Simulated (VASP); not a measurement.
K:

```xyz
1
Lattice="4.3104 0.0000 0.0000 0.0000 4.3104 0.0000 0.0000 0.0000 4.3104" Properties=species:S:1:pos:R:3 pbc="T T T"
K     0.0000    0.0000    0.0000
```

This isn't the form of K at room conditions, which is bcc.

| Item | Value |
| --- | --- |
| Program | VASP 6.6.1 |
| Task | single point |
| Functional | PBE |
| Potentials or basis | VASP PAW PBE potentials, release 64 (K_sv) |
| Cutoff | 520 eV |
| k mesh | 6 × 6 × 6 |
| Occupations | fermi-dirac, width 0.05 eV |
| Spin | no spin polarisation |

On this cell: pressure 0.0 GPa; band gap on the k mesh none (metal or under the smearing width).

The same run follows on a disturbed copy (cell strained at random at fixed volume):

```
K
1.0
     4.28423    0.06629   -0.06315
     0.06629    4.31050   -0.03863
    -0.06315   -0.03863    4.33904
K
1
Cartesian
  -0.0209 0.0001 0.0119
```

Task: What changes?

Result: The energy (extrapolated to zero smearing) moves by -1.8 meV/atom; pressure 0.0 GPa; band gap on the k mesh none (metal or under the smearing width).

Stress tensor (GPa, compression positive):
```
 0.01  0.08 -0.08
 0.08 -0.04 -0.04
-0.08 -0.04 -0.10
```

The energy falls, though the first cell shows no forces: that form is unstable against this distortion, unless noise or another electronic state is at work.

Of two timed runs behind this (PBE single point), the shorter took 19 s of wall time and the longer 76 s, on one MPI rank of AMD EPYC 7R43 (Zen 3). Launch command: `mpirun -np 1 vasp_std > vasp.out`. The hosts were shared, so the times are rough.
